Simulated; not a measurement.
Input and command of a calculation (plane waves; scalar-relativistic PAW potentials unless the input names others):

```yaml
crystal:
  lattice:
    - [5.220492892, 0.0, 0.0]
    - [0.0, 5.220492892, 0.0]
    - [0.0, 0.0, 5.220492892]
  atoms:
    - { symbol: cs, position: [0.0, 0.0, 0.0] }
    - { symbol: Ge, position: [0.5, 0.5, 0.5] }
    - { symbol: Cl, position: [0.5, 0.5, 0.0] }
    - { symbol: Cl, position: [0.5, 0.0, 0.5] }
    - { symbol: Cl, position: [0.0, 0.5, 0.5] }
basis:
  ecutwfc: 420
kpoints:
  mp_grid: { grid: [6, 6, 6] }
hamiltonian:
  xc: pbesol
scf:
  occupations: { method: gaussian, width: 0.02 }
  max_iter: 80
output:
  forces: true
  eigenvalues: true
  stress: true
```

```bash
dft run input.yaml --threads 1 --pin off --max-ram 2560MiB --backend cpu --events-out ev --progress --plain --runs-dir out
```

**Question.** What will the program do with this input?

**Answer.** The program refuses it, because of an unknown element (crystal.atoms[0].symbol: "Cs" → "cs"). With the sound run's settings it is accepted.

Abridged log:
```
Error: YAML parse error: error: line 7 column 17: `cs` is not an element symbol (H … Og, case-exact)
 --> <input>:7:17
  |
5 |     - [0.0, 0.0, 5.220492892]
6 |   atoms:
7 |     - { symbol: cs, position: [0.0, 0.0, 0.0] }
  |                 ^ `cs` is not an element symbol (H … Og, case-exact)
8 |     - { symbol: Ge, position: [0.5, 0.5, 0.5] }
9 |     - { symbol: Cl, position: [0.5, 0.5, 0.0] }
  |
```